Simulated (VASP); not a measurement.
# CaF2 (CaF2 (Fm-3m)) (Fm-3m) in VASP: single point with HSE06

Aim: the single point of CaF2 (CaF2 (Fm-3m)) with HSE06.

Everything below comes from runs of VASP 6.6.1. Logs are shortened: lines on timing, memory, paths and dates and some standing lists are left out, and cuts for length are marked.

## 1. The cell of the first run

It takes space group Fm-3m (No. 225, cubic). The conventional cell has a = 5.420 Å, b = 5.420 Å, c = 5.420 Å, α = 90.00°, β = 90.00°, γ = 90.00°. Ca (site symmetry m-3m) has 8 F at 2.35 Å within 3.1 Å. Within 3.1 Å of F (site symmetry -43m) lie 4 Ca at 2.35 Å and 6 F at 2.71 Å.

## 2. Single point, HSE06

POSCAR

```
CaF2
1.0
    0.0000000000      2.7101513500      2.7101513500
    2.7101513500      0.0000000000      2.7101513500
    8.1304540500      8.1304540500      0.0000000000
Ca F
3 6
Direct
    0.0000000000      0.0000000000      0.0000000000
    0.0000000000      0.0000000000      0.3333333333
    0.0000000000      0.0000000000      0.6666666667
    0.7500000000      0.7500000000      0.2500000000
    0.2500000000      0.2500000000      0.0833333333
    0.7500000000      0.7500000000      0.5833333333
    0.2500000000      0.2500000000      0.4166666667
    0.7500000000      0.7500000000      0.9166666667
    0.2500000000      0.2500000000      0.7500000000
```

INCAR.step1

```
  ALGO = Normal
  EDIFF = 1E-5
  ENCUT = 520
  GGA = PE
  ISIF = 2
  ISMEAR = 0
  ISYM = 0
  LASPH = True
  LCHARG = False
  LREAL = False
  LUSENCCL = False
  LWAVE = True
  NBANDS = 46
  NELM = 100
  PREC = Accurate
  SIGMA = 0.01
```

INCAR.step2

```
  ALGO = Normal
  EDIFF = 1E-7
  ENCUT = 520
  GGA = PE
  HFSCREEN = 0.2079
  ISIF = 2
  ISMEAR = 0
  ISTART = 1
  ISYM = 0
  LASPH = True
  LCHARG = False
  LHFCALC = True
  LREAL = False
  LUSENCCL = False
  LWAVE = False
  NBANDS = 46
  NELM = 100
  PREC = Accurate
  PRECFOCK = Fast
  SIGMA = 0.01
```

KPOINTS

```
k-points
0
Gamma
  2 2 1
```

Potentials or basis: VASP PAW PBE potentials, release 64 (Ca_sv, F).

Launch:

```sh
$ cat potpaw_PBE.64/Ca_sv/POTCAR potpaw_PBE.64/F/POTCAR > POTCAR
$ cp INCAR.step1 INCAR
$ mpirun -np 1 vasp_std > vasp.out
$ cp INCAR.step2 INCAR
$ mpirun -np 1 vasp_std > vasp.out
```

OUTCAR:

```text
EDIFF = 1E-7
   ENCUT = 520
   GGA = PE
   HFSCREEN = 0.2079
   ISIF = 2
   ISMEAR = 0
   ISTART = 1
   ISYM = 0
   LASPH = True
   LHFCALC = True
   LREAL = False
   NELM = 100
   PREC = Accurate
   PRECFOCK = Fast

 ion  position               nearest neighbor table
   1  0.000  0.000  0.000-   5 2.35   8 2.35   8 2.35   8 2.35   5 2.35   5 2.35   4 2.35   9 2.35

   2  0.000  0.000  0.333-   4 2.35   4 2.35   4 2.35   7 2.35   7 2.35   5 2.35   6 2.35   7 2.35

   3  0.000  0.000  0.667-   9 2.35   6 2.35   6 2.35   9 2.35   9 2.35   8 2.35   7 2.35   6 2.35

   4  0.750  0.750  0.250-   2 2.35   2 2.35   2 2.35   1 2.35
   5  0.250  0.250  0.083-   1 2.35   1 2.35   1 2.35   2 2.35
   6  0.750  0.750  0.583-   3 2.35   3 2.35   2 2.35   3 2.35
   7  0.250  0.250  0.417-   2 2.35   2 2.35   3 2.35   2 2.35
   8  0.750  0.750  0.917-   1 2.35   1 2.35   1 2.35   3 2.35
   9  0.250  0.250  0.750-   3 2.35   3 2.35   3 2.35   1 2.35

IMPORTANT INFORMATION: All symmetrisations will be switched off!
NOSYMM: (Re-)initialisation of all symmetry stuff for point group C_1.

----------------------------------------------------------------------------------------

                                     Primitive cell

  volume of cell :     119.4351

  direct lattice vectors                    reciprocal lattice vectors
     0.000000000  2.710151350  2.710151350    -0.184491541  0.184491541  0.184491541
     2.710151350  0.000000000  2.710151350     0.184491541 -0.184491541  0.184491541
     8.130454050  8.130454050  0.000000000     0.061497180  0.061497180 -0.061497180

  length of vectors
     3.832732795  3.832732795 11.498198386     0.319548723  0.319548723  0.106516241

  position of ions in fractional coordinates (direct lattice)
     0.000000000  0.000000000  0.000000000
     0.000000000  0.000000000  0.333333333
     0.000000000  0.000000000  0.666666667
     0.750000000  0.750000000  0.250000000
     0.250000000  0.250000000  0.083333333
     0.750000000  0.750000000  0.583333333
     0.250000000  0.250000000  0.416666667
     0.750000000  0.750000000  0.916666667
     0.250000000  0.250000000  0.750000000

  ion indices of the primitive-cell ions
   primitive index   ion index
                 1           1
                 2           2
                 3           3
                 4           4
                 5           5
                 6           6
                 7           7
                 8           8
                 9           9

----------------------------------------------------------------------------------------

 KPOINTS: k-points

Automatic generation of k-mesh.
 Grid dimensions read from file:
 generate k-points for:    2    2    1

 Generating k-lattice:

  Cartesian coordinates                     Fractional coordinates (reciprocal lattice)
    -0.092245771  0.092245771  0.092245771     0.500000000  0.000000000  0.000000000
     0.092245771 -0.092245771  0.092245771     0.000000000  0.500000000  0.000000000
     0.061497180  0.061497180 -0.061497180     0.000000000  0.000000000  1.000000000

  Length of vectors
     0.159774362  0.159774362  0.106516241

  Shift w.r.t. Gamma in fractional coordinates (k-lattice)
     0.000000000  0.000000000  0.000000000

 -----------------------------------------------------------------------------
|                                                                             |
|           W    W    AA    RRRRR   N    N  II  N    N   GGGG   !!!           |
|           W    W   A  A   R    R  NN   N  II  NN   N  G    G  !!!           |
|           W    W  A    A  R    R  N N  N  II  N N  N  G       !!!           |
|           W WW W  AAAAAA  RRRRR   N  N N  II  N  N N  G  GGG   !            |
|           WW  WW  A    A  R   R   N   NN  II  N   NN  G    G                |
|           W    W  A    A  R    R  N    N  II  N    N   GGGG   !!!           |
|                                                                             |
|     Your reciprocal lattice and k-lattice belong to different lattice       |
|     classes:                                                                |
|                                                                             |
|        The reciprocal lattice is hexagonal,                                 |
|        whereas your k-lattice is body-centered orthorhombic.                |
|                                                                             |
|     Results are often still useful ...                                      |
|                                                                             |
 -----------------------------------------------------------------------------

 WARNING: IBZKPT: internal override: KBLOWUP is changed to .FALSE.
      ... skipping the blow-up phase ...

 Subroutine IBZKPT returns following result:
 ===========================================

 Found      4 irreducible k-points:

 Following reciprocal coordinates:
            Coordinates               Weight
  0.000000  0.000000  0.000000      1.000000
  0.500000  0.000000  0.000000      1.000000
  0.000000  0.500000  0.000000      1.000000
  0.500000  0.500000  0.000000      1.000000
   k-points           NKPTS =      4   k-points in BZ     NKDIM =      4   number of bands    NBANDS=     46
   number of dos      NEDOS =    301   number of ions     NIONS =      9
   total plane-waves  NPLWV =  81000
   dimension x,y,z NGX =    30 NGY =   30 NGZ =   90
   dimension x,y,z NGXF=    60 NGYF=   60 NGZF=  180
   ions per type =               3   6
   NGX,Y,Z   is equivalent  to a cutoff of  13.01, 13.01, 13.01 a.u.
   NGXF,Y,Z  is equivalent  to a cutoff of  26.03, 26.03, 26.03 a.u.
 SYSTEM =  unknown system
   PREC   = accura    normal or accurate (medium, high low for compatibility)
   ISTART =      1    job   : 0-new  1-cont  2-samecut
   ICHARG =      0    charge: 1-file 2-atom 10-const
   ISPIN  =      1    spin polarized calculation?
   LNONCOLLINEAR =      F non collinear calculations
   LSORBIT =      F    spin-orbit coupling
   LASPH  =      T    aspherical Exc in radial PAW
   ENCUT  =  520.0 eV  38.22 Ry    6.18 a.u.   7.13  7.13 21.38*2*pi/ulx,y,z
   NELM   =    100;   NELMIN=  2; NELMDL=  0     # of ELM steps
   EDIFF  = 0.1E-06   stopping-criterion for ELM
   LREAL  =      F    real-space projection
   EDIFFG = 0.1E-05   stopping-criterion for IOM
   NSW    =      0    number of steps for IOM
   IBRION =     -1    ionic relax: 0-MD 1-quasi-New 2-CG
   NFREE  =      0    steps in history (QN), initial steepest desc. (CG)
   ISIF   =      2    stress and relaxation
   ISYM   =      0    0-nonsym 1-usesym 2-fastsym
   POTIM  = 0.5000    time-step for ionic-motion
   TEBEG  =    0.0;   TEEND  =   0.0 temperature during run
   PSTRESS=    0.0 pullay stress
   NELECT =      72.0000    total number of electrons
   NUPDOWN=      -1.0000    fix difference up-down
   EMIN   =  10.00;   EMAX   =-10.00  energy-range for DOS
   EFERMI =   0.00;   METHOD = LEGACY
   ISMEAR =     0;   SIGMA  =   0.01  broadening in eV -4-tet -1-fermi 0-gaus
   EFERMI_NEDOS =   21; number of points for ismear=-14 and -15
   IALGO  =     38    algorithm
   IMIX   =      1    mixing-type and parameters
     AMIX     =   0.40;   BMIX     =  1.00
     AMIX_MAG =   1.60;   BMIX_MAG =  1.00
  volume/ion in A,a.u.               =      13.27        89.55
  Fermi-wavevector in a.u.,A,eV,Ry     =   1.382956  2.613408 26.022058  1.912567
  Thomas-Fermi vector in A             =   2.507599
   LORBIT       =      0    0 simple, 1 ext, 2 COOP (PROOUT), +10 PAW based schemes
   GGA     = PE    functional components
   LHFCALC =     T    Hartree Fock is set to
   PRECFOCK=fast      Normal, Fast or Accurate (Low or Medium for compatibility)
   ENCUT4O =  -1.0   cutoff for four orbital integrals eV
   NKREDX  =     1    reduce k-point grid by
   NKREDY  =     1    reduce k-point grid by
   NKREDZ  =     1    reduce k-point grid by
   AEXX    =    0.2500 exact exchange contribution
   HFSCREEN=    0.2079 screening length (either q_TF or 0.3 A-1)
   HFSCREENC=   0.2079 screening length for correlation (either q_TF or 0.3 A-1)
   ENCUTFOCK=  -1.0 apply spherical cutoff to Coloumb kernel
   IVDW    =     0    specifies the selected vdW correction
   LEPSILON=     F    determine dielectric tensor
   LRPA    =     F    only Hartree local field effects (RPA)
 non-spin polarized calculation
 Gauss-broadening in eV      SIGMA  =   0.01
  energy-cutoff  :      520.00
  volume of cell :      119.44
 maximum number of plane-waves:      3248
 NGX is ok and might be reduce to    30
  NGX = 16; NGY = 16; NGZ = 48

 number of electron      71.9999944 magnetization

 Free energy of the ion-electron system (eV)
  ---------------------------------------------------
  ext. energy  EPLUGINS =         0.00000000
  ---------------------------------------------------
  free energy    TOTEN  =       -61.86258823 eV

  energy without entropy =      -61.86258823  energy(sigma->0) =      -61.86258823

 E-fermi :  -2.4013     XC(G=0):  -7.9900

 val. band max:       -2.4563413019   @ k =   0.5000   0.5000   0.0000
 cond. band min:       7.0520843217   @ k =   0.0000   0.0000   0.0000
 fundamental gap:      9.5084256237
 Fermi energy:        -2.4012975698

 k-point     1 :       0.0000    0.0000    0.0000
  band No.  band energies     occupation
      1     -40.3803      2.00000
      2     -40.3498      2.00000
      3     -40.3498      2.00000
      4     -24.1220      2.00000
      5     -24.1220      2.00000
      6     -24.0454      2.00000
[... 38 lines left out ...]
     45       9.6343      0.00000
     46      11.1866      0.00000

 k-point     2 :       0.5000    0.0000    0.0000
  band No.  band energies     occupation
      1     -40.3395      2.00000
      2     -40.3295      2.00000
      3     -40.3295      2.00000
      4     -24.2135      2.00000
      5     -24.2135      2.00000
      6     -24.0880      2.00000
[... 38 lines left out ...]
     45      10.3182      0.00000
     46      10.4888      0.00000

 k-point     3 :       0.0000    0.5000    0.0000
  band No.  band energies     occupation
      1     -40.3395      2.00000
      2     -40.3295      2.00000
      3     -40.3295      2.00000
      4     -24.2135      2.00000
      5     -24.2135      2.00000
      6     -24.0880      2.00000
[... 38 lines left out ...]
     45      10.3182      0.00000
     46      10.4885      0.00000

 k-point     4 :       0.5000    0.5000    0.0000
  band No.  band energies     occupation
      1     -40.3362      2.00000
      2     -40.3362      2.00000
      3     -40.3261      2.00000
      4     -24.3067      2.00000
      5     -24.0813      2.00000
      6     -24.0813      2.00000
[... 38 lines left out ...]
     45      10.5622      0.00000
     46      10.7941      0.00000

------------------------ aborting loop because EDIFF is reached ----------------------------------------

  FORCE on cell =-STRESS in cart. coord.  units (eV):
  Direction    XX          YY          ZZ          XY          YZ          ZX
  --------------------------------------------------------------------------------------
  -------------------------------------------------------------------------------------
  Total        1.9637472      1.9637506      1.9612853      0.0277194     -0.0350549     -0.0350556
  in kB       26.3429424     26.3429881     26.3099171      0.3718452     -0.4702485     -0.4702579
  external PRESSURE =      26.3319492 kB  Pullay stress =       0.0000000 kB

 VOLUME and BASIS-vectors are now :
 -----------------------------------------------------------------------------
  energy-cutoff  :      520.00
  volume of cell :      119.44
      direct lattice vectors                 reciprocal lattice vectors
     0.000000000  2.710151350  2.710151350    -0.184491541  0.184491541  0.184491541
     2.710151350  0.000000000  2.710151350     0.184491541 -0.184491541  0.184491541
     8.130454050  8.130454050  0.000000000     0.061497180  0.061497180 -0.061497180

 POSITION                                       TOTAL-FORCE (eV/Angst)
 -----------------------------------------------------------------------------------
      0.00000      0.00000      0.00000        -0.000005     -0.000001      0.000003
      2.71015      2.71015      0.00000         0.000003      0.000004     -0.000001
      5.42030      5.42030      0.00000         0.000003     -0.000003     -0.000001
      4.06523      4.06523      4.06523        -0.011048     -0.011048      0.009718
      1.35508      1.35508      1.35508         0.011045      0.011045     -0.009715
      6.77538      6.77538      4.06523        -0.011046     -0.011047      0.009716
      4.06523      4.06523      1.35508         0.011043      0.011043     -0.009713
      9.48553      9.48553      4.06523        -0.011042     -0.011042      0.009712
      6.77538      6.77538      1.35508         0.011049      0.011049     -0.009719
 -----------------------------------------------------------------------------------
    total drift:                               -0.000001      0.000001      0.000002

  FREE ENERGIE OF THE ION-ELECTRON SYSTEM (eV)
  ---------------------------------------------------
  free  energy   TOTEN  =       -61.8625882345 eV

  energy  without entropy=      -61.8625882345  energy(sigma->0) =      -61.86258823
```

Run time: 3.2 min. Hardware: 1 × NVIDIA H100 80GB with 1 thread of AMD EPYC 7R13 (Zen 3), shared host; peak memory 1.2 GiB.

Results:

```yaml
Free_energy: -61.8626 eV
Pressure: 2.6 GPa
Band_gap_on_the_k_mesh: 9.51 eV
```

Levels at points of the mesh, in eV from the valence-band top:
| k point | band 32 | band 33 | band 34 | band 35 | band 36 | band 37 | band 38 | band 39 | band 40 | band 41 |
| --- | --- | --- | --- | --- | --- | --- | --- | --- | --- | --- |
| (0.00, 0.00, 0.00) | -0.70 | -0.70 | -0.28 | -0.28 | -0.27 | 9.51 | 11.53 | 11.53 | 11.91 | 11.91 |
| (0.50, 0.00, 0.00) | -0.49 | -0.41 | -0.41 | -0.21 | -0.21 | 10.76 | 10.76 | 12.15 | 12.15 | 12.58 |
| (0.00, 0.50, 0.00) | -0.49 | -0.41 | -0.41 | -0.21 | -0.21 | 10.76 | 10.76 | 12.15 | 12.15 | 12.58 |
| (0.50, 0.50, 0.00) | -0.59 | -0.59 | -0.38 | -0.38 | 0.00 | 10.53 | 11.37 | 11.37 | 12.34 | 12.34 |

Caveat: the k points lie up to 1.00 Å⁻¹ apart; the PAW data sets were made with another functional, which shifts forces and pressure a little. A k mesh can miss the band edges.
